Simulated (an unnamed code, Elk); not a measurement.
Files that Elk wrote for ScAg, in atomic units. Computed with DFT, PBE, all-electron APW+lo, Dirac cores, scalar-relativistic bands (Elk 11.2.3 with local patches).

```
CELL_PARAMETERS angstrom
3.41200 0.00000 0.00000
0.00000 3.41200 0.00000
0.00000 0.00000 3.41200
ATOMIC_POSITIONS crystal
Sc 0.50000 0.50000 0.50000
Ag 0.00000 0.00000 0.00000
```

The cell is COD entry 1509537, as deposited and not checked against the literature; nothing was relaxed.

The runs use a Γ-centred 10×10×10 k mesh, Fermi–Dirac smearing of 0.0544 eV, R·Kmax = 8 on the mean sphere radius, lmax = 10, no spin polarisation; the unnamed code's LAPW agrees with Elk's plain run of this crystal in finding no gap (where the two part, Elk's levels and gaps are left out).

LINENGY.OUT

```
Species : 1 (Sc), atom : 1
 APW functions :
  l = 0, energy derivative = 0 :   0.1500000000    
  l = 1, energy derivative = 0 :   0.1500000000    
  l = 2, energy derivative = 0 :   0.1500000000    
  l = 3, energy derivative = 0 :   0.1500000000    
  l = 4, energy derivative = 0 :   0.1500000000    
  l = 5, energy derivative = 0 :   0.1500000000    
  l = 6, energy derivative = 0 :   0.1500000000    
  l = 7, energy derivative = 0 :   0.1500000000    
  l = 8, energy derivative = 0 :   0.1500000000    
  l = 9, energy derivative = 0 :   0.1500000000    
  l = 10, energy derivative = 0 :   0.1500000000    
 local-orbital functions :
  l.o. = 1, l = 0, energy derivative = 0 :   0.1500000000    
  l.o. = 1, l = 0, energy derivative = 1 :   0.1500000000    
  l.o. = 2, l = 1, energy derivative = 0 :   0.1500000000    
  l.o. = 2, l = 1, energy derivative = 1 :   0.1500000000    
  l.o. = 3, l = 2, energy derivative = 0 :   0.1500000000    
  l.o. = 3, l = 2, energy derivative = 1 :   0.1500000000    
  l.o. = 4, l = 0, energy derivative = 0 :   0.1500000000    
  l.o. = 4, l = 0, energy derivative = 0 :   -1.579738775    
  l.o. = 5, l = 1, energy derivative = 0 :   0.1500000000    
  l.o. = 5, l = 1, energy derivative = 0 :  -0.7875532665    
  l.o. = 6, l = 2, energy derivative = 0 :   0.1500000000    
  l.o. = 6, l = 2, energy derivative = 1 :   0.1500000000    
  l.o. = 6, l = 2, energy derivative = 2 :   0.1500000000    
Species : 2 (Ag), atom : 1
 APW functions :
  l = 0, energy derivative = 0 :   0.1500000000    
  l = 1, energy derivative = 0 :   0.1500000000    
  l = 2, energy derivative = 0 :   0.1500000000    
  l = 3, energy derivative = 0 :   0.1500000000    
  l = 4, energy derivative = 0 :   0.1500000000    
  l = 5, energy derivative = 0 :   0.1500000000    
  l = 6, energy derivative = 0 :   0.1500000000    
  l = 7, energy derivative = 0 :   0.1500000000    
  l = 8, energy derivative = 0 :   0.1500000000    
  l = 9, energy derivative = 0 :   0.1500000000    
  l = 10, energy derivative = 0 :   0.1500000000    
 local-orbital functions :
  l.o. = 1, l = 0, energy derivative = 0 :   0.1500000000    
  l.o. = 1, l = 0, energy derivative = 1 :   0.1500000000    
  l.o. = 2, l = 1, energy derivative = 0 :   0.1500000000    
  l.o. = 2, l = 1, energy derivative = 1 :   0.1500000000    
  l.o. = 3, l = 2, energy derivative = 0 :   0.1500000000    
  l.o. = 3, l = 2, energy derivative = 1 :   0.1500000000    
  l.o. = 4, l = 0, energy derivative = 0 :   0.1500000000    
  l.o. = 4, l = 0, energy derivative = 0 :   -3.144190613    
  l.o. = 5, l = 1, energy derivative = 0 :   0.1500000000    
  l.o. = 5, l = 1, energy derivative = 0 :   -1.800336669    
  l.o. = 6, l = 2, energy derivative = 0 :   0.1500000000    
  l.o. = 6, l = 2, energy derivative = 0 :   0.1060327283
```

EVALCORE.OUT

```
Species :    1 (Sc), atom :    1
 n =  1, l =  0, k =  1 :   -161.1292595    
 n =  2, l =  0, k =  1 :   -16.98812334    
 n =  2, l =  1, k =  1 :   -13.93852392    
 n =  2, l =  1, k =  2 :   -13.76796296    
Species :    2 (Ag), atom :    1
 n =  1, l =  0, k =  1 :   -930.0099129    
 n =  2, l =  0, k =  1 :   -136.6142747    
 n =  2, l =  1, k =  1 :   -126.9282270    
 n =  2, l =  1, k =  2 :   -120.4847591    
 n =  3, l =  0, k =  1 :   -24.77024888    
 n =  3, l =  1, k =  1 :   -20.91790427    
 n =  3, l =  1, k =  2 :   -19.78057874    
 n =  3, l =  2, k =  2 :   -12.96341719    
 n =  3, l =  2, k =  3 :   -12.73435333
```

Q: The reference level, the Fermi level, lies at 0.25986 Ha. How far below it, in eV, is the 2p3/2 level of the first atom?

A: 381.72 eV.

Wall-clock times with 2 atoms in the input: unnamed code, 29 s on one thread (processor not recorded). Time covers all that its run computed. Some hosts were shared, so the times are rough. The unnamed code was a development build.
